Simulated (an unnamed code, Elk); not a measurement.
## Density of states of MnS

```
CELL_PARAMETERS angstrom
0.00000 2.61225 2.61225
2.61225 0.00000 2.61225
2.61225 2.61225 0.00000
ATOMIC_POSITIONS crystal
Mn 0.00000 0.00000 0.00000
S 0.50000 0.50000 0.50000
```

The cell comes from COD entry 9005930, which wasn't checked; take it as a given geometry.

Runs of this kind can end on a higher state of the open shell or of the magnetic order, so this needn't be the ground state of the method.

Theory: DFT, PBE, all-electron APW+lo, Dirac cores, scalar-relativistic bands in Elk 11.2.3 with local patches.

Numerical set-up: a Γ-centred 11×11×11 k mesh, Fermi–Dirac smearing of 0.0544 eV, R·Kmax = 8 on the mean sphere radius, lmax = 10, spin-polarised from start moments Mn1 up, ending with a cell moment of 4.72 μB; Elk's stock basis has no local orbital for empty d or f shells, so empty levels can lie too high; the unnamed code's LAPW agrees with Elk's plain run of this crystal in finding no gap and within 0.2 μB a magnetic atom in the moment (where the two part, Elk's levels and gaps are left out).

States per eV and cell, averaged over 0.4 eV, from -12.8 to 6.6 eV, with energies (bin centres) from the Fermi level; empty bins are left out. The partial columns, the largest 5 alone, are parts inside the muffin-tin spheres by angular momentum, or the part between the spheres (interstitial), summed over atoms of an element and both spins.

| E (eV) | spin-up | spin-down | Mn d | interstitial | S p | Mn s | S s |
| --- | --- | --- | --- | --- | --- | --- | --- |
| -12.7 | 0.30 | 0.94 | 0.02 | 0.27 | 0.00 | 0.00 | 0.92 |
| -7.0 | 0.07 | 0.00 | 0.01 | 0.03 | 0.02 | 0.01 | 0.00 |
| -6.6 | 0.30 | 0.00 | 0.03 | 0.13 | 0.10 | 0.03 | 0.00 |
| -6.2 | 0.78 | 0.10 | 0.10 | 0.38 | 0.30 | 0.07 | 0.01 |
| -5.8 | 0.91 | 0.37 | 0.13 | 0.55 | 0.46 | 0.09 | 0.01 |
| -5.4 | 0.47 | 0.98 | 0.13 | 0.62 | 0.56 | 0.08 | 0.02 |
| -5.0 | 1.30 | 0.68 | 0.49 | 0.69 | 0.67 | 0.05 | 0.01 |
| -4.7 | 2.03 | 0.38 | 0.92 | 0.66 | 0.73 | 0.03 | 0.01 |
| -4.3 | 1.22 | 0.60 | 0.62 | 0.53 | 0.58 | 0.02 | 0.01 |
| -3.9 | 0.59 | 0.80 | 0.39 | 0.42 | 0.50 | 0.01 | 0.00 |
| -3.5 | 0.69 | 1.60 | 0.74 | 0.62 | 0.85 | 0.01 | 0.00 |
| -3.1 | 2.69 | 1.43 | 2.58 | 0.67 | 0.79 | 0.01 | 0.01 |
| -2.7 | 3.26 | 0.53 | 2.90 | 0.40 | 0.40 | 0.03 | 0.01 |
| -2.3 | 1.77 | 0.23 | 1.34 | 0.25 | 0.31 | 0.04 | 0.02 |
| -2.0 | 1.06 | 0.08 | 0.64 | 0.17 | 0.26 | 0.02 | 0.02 |
| -1.6 | 0.98 | 0.01 | 0.50 | 0.16 | 0.26 | 0.01 | 0.01 |
| -1.2 | 0.76 | 0.00 | 0.37 | 0.13 | 0.21 | 0.01 | 0.01 |
| -0.8 | 0.67 | 0.02 | 0.32 | 0.12 | 0.21 | 0.01 | 0.01 |
| -0.4 | 0.61 | 0.14 | 0.37 | 0.14 | 0.22 | 0.00 | 0.01 |
| 0.0 | 0.48 | 0.37 | 0.47 | 0.16 | 0.20 | 0.00 | 0.00 |
| 0.4 | 0.12 | 0.89 | 0.72 | 0.18 | 0.07 | 0.00 | 0.00 |
| 0.7 | 0.00 | 1.87 | 1.51 | 0.26 | 0.04 | 0.01 | 0.01 |
| 1.1 | 0.02 | 3.37 | 2.86 | 0.35 | 0.07 | 0.04 | 0.01 |
| 1.5 | 0.06 | 3.30 | 2.82 | 0.30 | 0.11 | 0.06 | 0.02 |
| 1.9 | 0.09 | 1.36 | 1.07 | 0.16 | 0.09 | 0.04 | 0.03 |
| 2.3 | 0.13 | 0.88 | 0.65 | 0.14 | 0.10 | 0.05 | 0.02 |
| 2.7 | 0.17 | 0.63 | 0.44 | 0.14 | 0.11 | 0.06 | 0.02 |
| 3.1 | 0.26 | 0.24 | 0.14 | 0.15 | 0.06 | 0.08 | 0.02 |
| 3.4 | 0.49 | 0.11 | 0.02 | 0.27 | 0.06 | 0.12 | 0.04 |
| 3.8 | 0.79 | 0.18 | 0.04 | 0.44 | 0.11 | 0.16 | 0.07 |
| 4.2 | 0.48 | 0.31 | 0.04 | 0.36 | 0.09 | 0.11 | 0.06 |
| 4.6 | 0.11 | 0.56 | 0.05 | 0.31 | 0.06 | 0.08 | 0.04 |
| 5.0 | 0.24 | 0.78 | 0.08 | 0.48 | 0.11 | 0.12 | 0.05 |
| 5.4 | 0.53 | 0.50 | 0.07 | 0.49 | 0.13 | 0.10 | 0.04 |
| 5.8 | 0.79 | 0.07 | 0.07 | 0.46 | 0.10 | 0.04 | 0.02 |
| 6.1 | 0.80 | 0.33 | 0.09 | 0.59 | 0.12 | 0.06 | 0.02 |
| 6.5 | 0.59 | 0.63 | 0.09 | 0.63 | 0.13 | 0.06 | 0.01 |

Question: Which of the resolved shells contributes most within 0.3 eV of the Fermi level?

Answer: Mn d, with 59 % of all states there; S p follows with 19 %.

Question: Where is the centre of the filled Mn d states between -15 eV and the top of the filled states?

Answer: -3.01 eV from the Fermi level.

Wall times with 2 atoms in the input: unnamed code, 32 s, on one thread (processor not recorded). The unnamed code was a development build.
